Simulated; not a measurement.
# Settings and field gradients in BeH2O2

Cell: an entry of the Crystallography Open Database (COD), taken as it stands.

```yaml
crystal:
  lattice:
    - [4.52600, 0.00000, 0.00000]
    - [0.00000, 4.63180, 0.00000]
    - [0.00000, 0.00000, 7.01920]
  atoms:
    - { symbol: Be, position: [0.03270, 0.70560, 0.62700] }
    - { symbol: Be, position: [0.46730, 0.29440, 0.12700] }
    - { symbol: Be, position: [0.53270, 0.79440, 0.37300] }
    - { symbol: Be, position: [0.96730, 0.20560, 0.87300] }
    - { symbol: H, position: [0.27340, 0.09490, 0.56430] }
    - { symbol: H, position: [0.22660, 0.90510, 0.06430] }
    - { symbol: H, position: [0.77340, 0.40510, 0.43570] }
    - { symbol: H, position: [0.72660, 0.59490, 0.93570] }
    - { symbol: H, position: [0.35280, 0.43030, 0.78050] }
    - { symbol: H, position: [0.14720, 0.56970, 0.28050] }
    - { symbol: H, position: [0.85280, 0.06970, 0.21950] }
    - { symbol: H, position: [0.64720, 0.93030, 0.71950] }
    - { symbol: O, position: [0.18940, 0.10630, 0.04540] }
    - { symbol: O, position: [0.31060, 0.89370, 0.54540] }
    - { symbol: O, position: [0.68940, 0.39370, 0.95460] }
    - { symbol: O, position: [0.81060, 0.60630, 0.45460] }
    - { symbol: O, position: [0.15220, 0.41450, 0.72860] }
    - { symbol: O, position: [0.34780, 0.58550, 0.22860] }
    - { symbol: O, position: [0.65220, 0.08550, 0.27140] }
    - { symbol: O, position: [0.84780, 0.91450, 0.77140] }
```

Sites (sets of like atoms) are named by element and the number of their first atom in this list.

Reference run. Level of theory: DFT, PBE, plane waves and PAW, scalar-relativistic, 420 eV cutoff, Γ-centred 5×5×3 k-points, Fermi–Dirac smearing 0.02 eV.

It gives V_zz (10²¹ V/m²) O17 10.82 (η 0.50), H5 4.42 (η 0.05), among others. Each of these runs changes the input as listed (caps on SCF iterations aside):

A. hamiltonian.dispersion: not typed → d3bjatm; scf.eigensolver.kind: not typed → davidson; basis.precision: not typed → f64; scf.occupations.method: fermi_dirac → gaussian; scf.occupations.width: 0.02 → 0.3
B. kpoints.mp_grid.grid: [5, 5, 3] → [4, 4, 2]

(1) How does each run end, and how far do the gradients move?

Results:

(1) 

```json
{"run": "A", "O17 V_zz (η)": "10.82 (0.50)", "H5 V_zz (η)": "4.42 (0.05)", "largest change of a gradient tensor, all atoms": "0.00", "note": "converged"}
{"run": "B", "O17 V_zz (η)": "10.82 (0.50)", "H5 V_zz (η)": "4.42 (0.05)", "largest change of a gradient tensor, all atoms": "0.00", "note": "converged; mesh coarser than the reference's"}
```

None of them moves a gradient tensor by more than 0.01.

On the reference run: At this cell the principal stresses reach 7 GPa in size with PBE, which can matter for small gradients. The largest force is 1.1 eV/Å, so the atoms aren't at the calculated equilibrium and relaxing them would move these values.

Run times: 3 timed runs behind this (inputs of 20 atoms) took 16 to 30 s of wall time each, on one thread of Arm Neoverse V1. Launch command: `dft run input.yaml --threads 1 --pin off --max-ram 2560MiB --backend cpu --events-out ev --progress --plain --runs-dir out`. The hosts were shared with other jobs. The program was a development build.
